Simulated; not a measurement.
Crystal: ZrSeS.

```xyz
3
Lattice="3.7500 0.0000 0.0000 -1.8750 3.2476 0.0000 0.0000 0.0000 6.2348" Properties=species:S:1:pos:R:3 pbc="T T T"
Zr    0.0000    0.0000    0.0780
Se    1.8750    1.0825    4.6972
S     0.0000    2.1651    1.4596
```

The cell comes from a database or a generator and needn't be the stable form of this composition.

```yaml
Program: an electronic-structure code
Task: single point
Functional: PBEsol
Potentials_or_basis: built-in PAW
Cutoff: "420 eV (not typed: the program's choice for these potentials)"
k_mesh: 8 × 8 × 5
Occupations: fermi-dirac, width 0.05 eV
Spin: no spin polarisation
```

On this cell: pressure -2.4 GPa; largest force 0.178 eV/Å; band gap on the k mesh 0.65 eV, indirect (least direct gap 1.22 eV).

The same run follows on a disturbed copy (atoms moved at random, drawn with an rms of 0.05 Å):

```
Zr Se S
1.0
     3.75002    0.00000    0.00000
    -1.87501    3.24762    0.00000
     0.00000    0.00000    6.23482
Zr Se S
1 1 1
Cartesian
  0.0021 -0.0685 0.0937
  1.8580 1.0911 4.7189
  0.0334 2.1536 1.4401
```

Problem. What does the disturbed cell give?

Solution. The energy moves by +3.4 meV/atom; pressure -1.3 GPa; largest force 0.276 eV/Å; band gap on the k mesh 0.68 eV, indirect (least direct gap 1.24 eV).

Forces on the atoms (eV/Å):
```
Zr   0.091  0.210 -0.084
Se   0.132 -0.136 -0.061
S   -0.223 -0.074  0.145
```

Stress tensor (GPa, compression positive):
```
-2.03  0.39 -1.07
 0.39 -2.11  0.24
-1.07  0.24  0.12
```

Caveats: odd divisions of the mesh miss points on the zone boundary, where band edges often lie, so the gap on the mesh can be too wide; the PAW data sets come from PBE, with cores solved anew for the run's functional, which leaves a small shift of forces and pressure; this functional lacks dispersion, which binds the layers, so the pressure and a relaxed spacing across them are unreliable (some runs).

A k mesh can miss the band edges.

Time and hardware: of two timed runs behind this (PBEsol single point; inputs of 3 atoms), the shorter needed 4.7 s of wall time and the longer 25 s, on one thread of Intel Xeon at 2.3 GHz. Launch command: `dft run input.yaml --threads 1 --pin off --max-ram 3584MiB --backend cpu --events-out ev --progress --plain --runs-dir out`. The hosts were shared, and the program was a development build.
